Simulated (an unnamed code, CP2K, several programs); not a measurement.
Energy against volume for CaAlSiH (P3m1) from a database structure, at fixed shape and fractional coordinates, computed by several methods (PBE and r2SCAN, where shown, with plane waves in the unnamed code); the cell shown is that of r2SCAN. With free coordinates or axes held, a curve is too stiff, and on another method's shape its minimum isn't the method's own volume. It is trigonal, P3m1 (No. 156); a = 4.128 Å, c = 4.724 Å in the conventional setting, 17.43 Å³ an atom. Around Ca lie 3 H at 2.42 Å and 6 Si at 3.14–3.58 Å; around Al lie 1 H at 1.73 Å and 3 Si at 2.44 Å; around Si lie 3 Al at 2.44 Å and 6 Ca at 3.14–3.58 Å; around H lie 1 Al at 1.73 Å and 3 Ca at 2.42 Å. Calculated for a static, non-magnetic cell. Energies count from each curve's lowest point; fits are third-order Birch-Murnaghan.

```
Ca Al Si H
1.0
     4.12785    0.00000    0.00000
    -2.06392    3.57482    0.00000
     0.00000    0.00000    4.72417
Ca Al Si H
1 1 1 1
Cartesian
  0.0000 0.0000 4.7144
  2.0639 1.1916 2.1527
  0.0000 2.3832 2.6654
  2.0639 1.1916 0.4198
```

light PBE (260 eV and a coarse mesh), on the shape of the cell shown:
```
V (Å³/atom)  E (meV/atom)
     16.034         35.35
     16.731          9.55
     17.428          0.00
     18.125          2.55
     18.822         14.10
     19.519         33.46
```
V₀ = 17.61 Å³ an atom and B₀ = 66 GPa.

PBE/SZV (CP2K), on the shape of the cell shown:

| V (Å³/atom) | E (meV/atom) |
| --- | --- |
| 15.336 | 190.74 |
| 16.382 | 85.57 |
| 17.428 | 25.78 |
| 18.474 | 0.08 |
| 19.519 | 0.00 |

This method gives a far smaller gap than DFT in a full basis, or none.
V₀ = 18.99 Å³ an atom and B₀ = 62 GPa. The lowest point lies at an end of the range, so the fit is barely bracketed.

PBE/DZVP (CP2K), on the shape of the cell shown:
```
V (Å³/atom)  E (meV/atom)
     15.336         69.58
     16.382         17.42
     17.428          0.00
     18.474          8.71
     19.519         37.07
```
V₀ = 17.56 Å³ an atom and B₀ = 64 GPa.

PBE, on the shape of its own relaxed cell:
```
V (Å³/atom)  E (meV/atom)
     16.394         13.99
     16.917          3.32
     17.441          0.00
     17.964          3.01
     18.487         11.47
```
V₀ = 17.44 Å³ an atom and B₀ = 64 GPa.

Question: r2SCAN, on the shape of its own relaxed cell, gives

| V (Å³/atom) | E (meV/atom) |
| --- | --- |
| 16.382 | 14.68 |
| 16.905 | 3.47 |
| 17.428 | 0.00 |
| 17.951 | 3.22 |
| 18.474 | 12.21 |

What equilibrium volume and bulk modulus follow?

Answer: V₀ = 17.42 Å³ an atom and B₀ = 68 GPa.

Wall-clock times with 4 atoms in the input, where recorded: PBE single point in the unnamed code (11 runs), 0.65 to 1.6 s each; r2SCAN single point in the unnamed code (5 runs), 4.2 to 4.3 s each. They ran on 2 threads of Arm Neoverse V1. Each time covers all that its run computed. The hosts were shared, and the unnamed code was a development build.
